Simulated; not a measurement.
Input of a run:

input.yaml

```yaml
crystal:
  lattice:
    - [4.441, 0.0, 0.0]
    - [-2.2205, 3.8460188182, 0.0]
    - [0.0, 0.0, 7.464]
  atoms:
    - { symbol: Sb, position: [0.657468, 0.32398, 0.748131] }
    - { symbol: Sb, position: [0.336788, 0.672731, 0.255635] }
    - { symbol: Zn, position: [0.674866, 0.33733, 0.369423] }
    - { symbol: Zn, position: [0.323517, 0.664836, 0.630377] }
    - { symbol: Ca, position: [-0.012667, -0.014415, 0.005296] }
hamiltonian:
  xc: pbesol
  pseudopotentials: { kind: paw }
kpoints:
  mp_grid: { grid: [7, 7, 4] }
scf:
  occupations: { method: fermi_dirac, width: 0.05 }
output:
  forces: true
  stress: true
  eigenvalues: true
```

Potentials or basis: built-in PAW.

The run is started by

```bash
$ dft run input.yaml --threads 2 --pin off --max-ram 5632MiB --backend cpu --events-out ev --progress --plain --runs-dir out
```

Problem. Predict the pressure.

Solution. -1.6 GPa.

Problem. Predict the band gap on the k mesh.

Solution. None (metal or under the smearing width).

Forces on the atoms (eV/Å):
```
Sb  -0.072  0.081 -0.272
Sb   0.057 -0.123  0.251
Zn  -0.102  0.026  0.100
Zn   0.071 -0.105  0.066
Ca   0.044  0.122 -0.145
```

Caveat: the PAW data sets come from PBE, with cores solved anew for the run's functional, which leaves a small shift of forces and pressure. The run has no spin-orbit coupling, so splittings on Sb are missing.
